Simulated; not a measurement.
# ZrS2 (P-3m1): a series of runs, part 2 of 2

Earlier steps stand in the parts before.

## 5. Band structure, PBEsol

Input file input.yaml:

```yaml
crystal:
  lattice:
    - [3.6913825498, 0.0, 0.0]
    - [-1.8456912749, 3.1968310632, 0.0]
    - [0.0, 0.0, 6.04107701]
  atoms:
    - { symbol: Zr, position: [0.0, 0.0, 0.0] }
    - { symbol: S, position: [0.3333333333, 0.6666666667, 0.23790997] }
    - { symbol: S, position: [0.6666666667, 0.3333333333, 0.76209003] }
kpoints:
  mp_grid: { grid: [8, 8, 5] }
  band_path:
    path:
      - [0.0, 0.0, 0.0]
      - [0.5, 0.0, 0.0]
      - [0.3333333333, 0.3333333333, 0.0]
      - [0.0, 0.0, 0.0]
      - [0.0, 0.0, 0.5]
      - [0.5, 0.0, 0.5]
      - [0.3333333333, 0.3333333333, 0.5]
      - [0.0, 0.0, 0.5]
    npoints: 10
scf:
  occupations: { method: fermi_dirac, width: 0.05 }
hamiltonian:
  xc: pbesol
  pseudopotentials: { kind: all_electron, datasets: crystal }
output:
  forces: true
  stress: true
  eigenvalues: true
  elf: true
  volumetric_format: npy
```

Potentials or basis: all-electron PAW datasets made for the crystal.

On the command line:

```console
$ dft run input.yaml --threads 2 --pin off --max-ram 8192MiB --backend cpu --events-out ev --progress --plain --runs-dir out
```

Wall time 18 s (2 threads of Intel Xeon at 2.50GHz (Skylake/Cascade Lake), shared host); peak memory 0.52 GiB.

The run converged. Its results:

```yaml
Free_energy: -119567.6712 eV
Pressure: -2.5 GPa
Largest_force: 0.150 eV/Å
Band_gap_on_the_k_mesh: 0.98 eV, indirect (least direct gap 1.58 eV)
Band_gap_along_the_path: 0.96 eV, indirect (least direct gap 1.58 eV)
```

Forces in eV/Å, atoms in the order of the input:
```
Zr   0.000  0.000  0.000
S    0.000  0.000 -0.150
S    0.000  0.000  0.150
```

Stress tensor (GPa, compression positive):
```
-3.09  0.00  0.00
 0.00 -3.09  0.00
 0.00  0.00 -1.32
```

Levels at the corners of the path, in eV from the valence-band top:
| point | band 8 | band 9 | band 10 | band 11 | band 12 | band 13 | band 14 | band 15 | band 16 |
| --- | --- | --- | --- | --- | --- | --- | --- | --- | --- |
| Γ | -2.79 | -2.79 | -0.09 | -0.09 | -0.06 | 1.53 | 1.53 | 2.37 | 4.99 |
| M | -2.60 | -2.46 | -2.38 | -1.68 | -1.18 | 1.13 | 3.20 | 3.46 | 5.68 |
| K | -3.31 | -3.31 | -2.00 | -2.00 | -1.44 | 2.13 | 3.14 | 3.14 | 4.96 |
| Γ | -2.79 | -2.79 | -0.09 | -0.09 | -0.06 | 1.53 | 1.53 | 2.37 | 4.99 |
| A | -2.76 | -2.76 | -1.62 | -0.19 | -0.19 | 1.50 | 1.50 | 2.69 | 5.28 |
| L | -3.10 | -2.57 | -2.23 | -0.98 | -0.80 | 0.96 | 3.19 | 3.46 | 5.28 |
| H | -3.44 | -3.08 | -1.88 | -1.76 | -1.76 | 2.23 | 2.88 | 2.88 | 5.49 |
| A | -2.76 | -2.76 | -1.62 | -0.19 | -0.19 | 1.50 | 1.50 | 2.69 | 5.28 |

Caveat: this functional lacks dispersion, which binds the layers, so the pressure and a relaxed spacing across them are unreliable.

## 6. Band structure, PBEsol

input.yaml: that of step 5 with these lines changed.

```diff
@@ -26,3 +26,6 @@
   xc: pbesol
-  pseudopotentials: { kind: all_electron, datasets: crystal }
+  pseudopotentials:
+    kind: all_electron
+    lapw: { basis_error: 0.002 }
+    dirac_shells: { S: ["2p"], Zr: ["3p", "3d"] }
 output:
@@ -31,3 +34 @@
   eigenvalues: true
-  elf: true
-  volumetric_format: npy
```

Potentials or basis: all-electron LAPW, inner shells corrected to Dirac's equation.

On the command line:

```console
$ dft run input.yaml --threads 2 --pin off --max-ram 8192MiB --backend cpu --events-out ev --progress --plain --runs-dir out
```

It took 19 s on 2 threads of Intel Xeon at 2.50GHz (Skylake/Cascade Lake), shared host; peak memory 0.37 GiB.

The run converged. Its results:

* Free energy: -119579.0969 eV
* Pressure: -2.5 GPa
* Largest force: 0.150 eV/Å
* Band gap on the k mesh: 0.98 eV, indirect (least direct gap 1.58 eV)
* Band gap along the path: 0.96 eV, indirect (least direct gap 1.58 eV)

Forces on the atoms (eV/Å):
```
Zr   0.000  0.000  0.000
S    0.000  0.000 -0.150
S    0.000  0.000  0.150
```

Stress tensor (GPa, compression positive):
```
-3.09  0.00  0.00
 0.00 -3.09  0.00
 0.00  0.00 -1.32
```

Levels at the corners of the path, in eV from the valence-band top:
```tsv
point	band 25	band 26	band 27	band 28	band 29	band 30	band 31	band 32
Γ	-2.79	-0.09	-0.09	-0.06	1.53	1.53	2.37	4.99
M	-2.46	-2.38	-1.68	-1.18	1.13	3.20	3.46	5.68
K	-3.31	-2.00	-2.00	-1.44	2.13	3.14	3.14	4.96
Γ	-2.79	-0.09	-0.09	-0.06	1.53	1.53	2.37	4.99
A	-2.76	-1.62	-0.19	-0.19	1.50	1.50	2.69	5.28
L	-2.57	-2.23	-0.98	-0.80	0.96	3.19	3.46	5.28
H	-3.08	-1.88	-1.76	-1.76	2.23	2.88	2.88	5.49
A	-2.76	-1.62	-0.19	-0.19	1.50	1.50	2.69	5.28
```

Caveat: this functional lacks dispersion, which binds the layers, so the pressure and a relaxed spacing across them are unreliable.

## 7. Summary

| task | level | potentials or basis | U | cutoff (eV) | basis error allowed | gap on the mesh (eV) | pressure (GPa) | largest force (eV/Å) |
| --- | --- | --- | --- | --- | --- | --- | --- | --- |
| density of states | PBEsol+U | all-electron LAPW, scalar-relativistic | Zr d U = 8 eV | 201 | 0.002 eV/atom | 2.61 | 5.4 | 0.39 |
| band structure | PBEsol | all-electron LAPW, scalar-relativistic | - | 201 | 0.002 eV/atom | 0.98 | -2.5 | 0.15 |
| band structure | PBEsol | all-electron LAPW, non-relativistic | - | 201 | 0.002 eV/atom | 0.91 | -2.2 | 0.11 |
| band structure | PBEsol | all-electron PAW datasets made for the crystal | - | 240 | - | 0.98 | -2.5 | 0.15 |
| band structure | PBEsol | all-electron LAPW, inner shells corrected to Dirac's equation | - | 201 | 0.002 eV/atom | 0.98 | -2.5 | 0.15 |

Alike in all rows: no spin polarisation; cell as given; k mesh 8 × 8 × 5; smearing fermi-dirac 0.05 eV.

Caveats: this functional lacks dispersion, which binds the layers, so the pressure and a relaxed spacing across them are unreliable; U is the effective U less J, on atomic orbitals that reach past the spheres (some runs); an odd mesh through Γ misses points on the zone boundary, where band edges often lie (some runs); relativity is left out, which matters for the heavier elements (some runs).

Compare energies only between runs with the same functional and basis.

## 8. Against experiment

Step 2. The gap isn't set beside the measured one, since this odd mesh misses points on the zone boundary.

Step 3. Measured gap of ZrS2: 1.68 eV (indirect; quoted in “Stress-Tuned Optical Transitions in Layered 1T-MX2 (M= Hf, Zr, Sn; X= S, Se) Crystals”, 2022, arxiv:2210.12074). This calculation gives 0.96 eV (-0.72 eV). Spin-orbit coupling on Zr is left out. The value is that of PBEsol, without temperature or zero-point motion. Semilocal functionals fall short of measured gaps as a rule. The cell is a database's relaxed one, not the measured one, which moves gaps too.

Step 4. Measured gap of ZrS2: 1.68 eV (indirect; quoted in “Stress-Tuned Optical Transitions in Layered 1T-MX2 (M= Hf, Zr, Sn; X= S, Se) Crystals”, 2022, arxiv:2210.12074). This calculation gives 0.88 eV (-0.80 eV). Spin-orbit coupling on Zr is left out. The value is that of PBEsol, without temperature or zero-point motion. Semilocal functionals fall short of measured gaps as a rule. The cell is a database's relaxed one, not the measured one, which moves gaps too.

Step 5. Against the measured gap of ZrS2, 1.68 eV (indirect; quoted in “Stress-Tuned Optical Transitions in Layered 1T-MX2 (M= Hf, Zr, Sn; X= S, Se) Crystals”, 2022, arxiv:2210.12074), the calculated 0.96 eV is off by -0.72 eV. Spin-orbit coupling on Zr is left out. The value is that of PBEsol, without temperature or zero-point motion. Semilocal functionals fall short of measured gaps as a rule. The cell is a database's relaxed one, not the measured one, which moves gaps too.

Step 6. A measured gap of ZrS2 is 1.68 eV (indirect; quoted in “Stress-Tuned Optical Transitions in Layered 1T-MX2 (M= Hf, Zr, Sn; X= S, Se) Crystals”, 2022, arxiv:2210.12074); the calculated 0.96 eV misses it by -0.72 eV. Spin-orbit coupling on Zr is left out. The value is that of PBEsol, without temperature or zero-point motion. Semilocal functionals fall short of measured gaps as a rule. The cell is a database's relaxed one, not the measured one, which moves gaps too.
